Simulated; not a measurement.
# TiS (P-6m2): electronic heat capacity and spin susceptibility from the density of states

Theory: DFT PBE, scalar-relativistic, plane waves, PAW.

Plane waves to 420 eV, a k mesh through Γ of 15×15×14 on the computed 2-atom cell and Gaussian smearing (0.10 eV); no spin polarisation.

Relaxed cell: P-6m2, a = 3.268 Å, b = 3.268 Å, c = 3.220 Å, α = 90.00°, β = 90.00°, γ = 120.00°, 2 atoms in the primitive cell. Whether it is the stable form of this composition wasn't checked.

The density of states at the Fermi level is 0.321 states/eV in the cell of 2 atoms (1 formula unit; both spins, tetrahedra on a 23×23×21 mesh).

Question: What Sommerfeld coefficient and Pauli susceptibility does this give?

Answer: Per formula unit N(E_F) = 0.321 states/eV. γ = (π²/3) k_B² N(E_F) N_A = 2.357 mJ/(mol K²) per state/eV, so γ = 0.8 mJ/(mol K²), a mole of formula units. χ_P = μ_B² N(E_F) N_A = 3.23×10⁻⁵ emu/mol per state/eV gives 1.0×10⁻⁵ emu/mol. This is the bare band result: a measured γ of the same phase is as a rule larger by a factor 1 + λ from phonons and spin fluctuations, the spin part of χ is larger by the Stoner factor, and a measured χ also holds orbital and core terms. N(E_F) at one energy is sensitive to the mesh where the density of states has sharp peaks.

A ferromagnetic start lost its moments in a first run, so spin was left out; other magnetic orders weren't tried.

Cost: 1 run of about 0.66 core-minutes, on Arm Neoverse V1 (shared hosts).